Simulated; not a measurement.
# TiS: the cost of one run

Computed with an electronic-structure code (DFT PBEsol, with the methods named in each step, unless a step's input says otherwise).

### Step 1. Starting point

The structure is hexagonal, space group P-6m2 (No. 187). The conventional cell has a = 3.267 Å, b = 3.267 Å, c = 3.217 Å, α = 90.00°, β = 90.00°, γ = 120.00°. Ti (site symmetry -6m2) has 6 S at 2.48 Å as nearest neighbours. Around S (site symmetry -6m2) lie 6 Ti at 2.48 Å.

Coordinates:

```
CELL_PARAMETERS angstrom
3.26717 0.00000 0.00000
-1.63359 2.82945 0.00000
0.00000 0.00000 3.21706
ATOMIC_POSITIONS crystal
Ti 0.66667 0.33333 0.00000
S 0.00000 0.00000 0.50000
```

Atoms are numbered in the order of the input: Ti1, S2.

### Step 2. Cell and atoms relaxed, PAW

The input, input.yaml:

```yaml
crystal:
  lattice:
    - [3.2671707815, 0.0, 0.0]
    - [-1.6335853908, 2.8294528953, 0.0]
    - [0.0, 0.0, 3.21706211]
  atoms:
    - { symbol: Ti, position: [0.6666666667, 0.3333333333, 0.0] }
    - { symbol: S, position: [0.0, 0.0, 0.5] }
kpoints:
  mp_grid: { grid: [15, 15, 13] }
scf:
  occupations: { method: fermi_dirac, width: 0.05 }
hamiltonian:
  xc: pbesol
  pseudopotentials: { kind: paw }
output:
  forces: true
  stress: true
relax:
  f_tol: 0.005
  max_steps: 50
  cell: {}
```

Run with:

```bash
> dft run input.yaml --threads 1 --pin off --max-ram 2048MiB --backend cpu --events-out ev --progress --plain --runs-dir out
```

Q: Estimate wall time and peak memory on 1 thread of Arm Neoverse V1, shared host.

About 36 s, with a peak of 0.39 GiB.
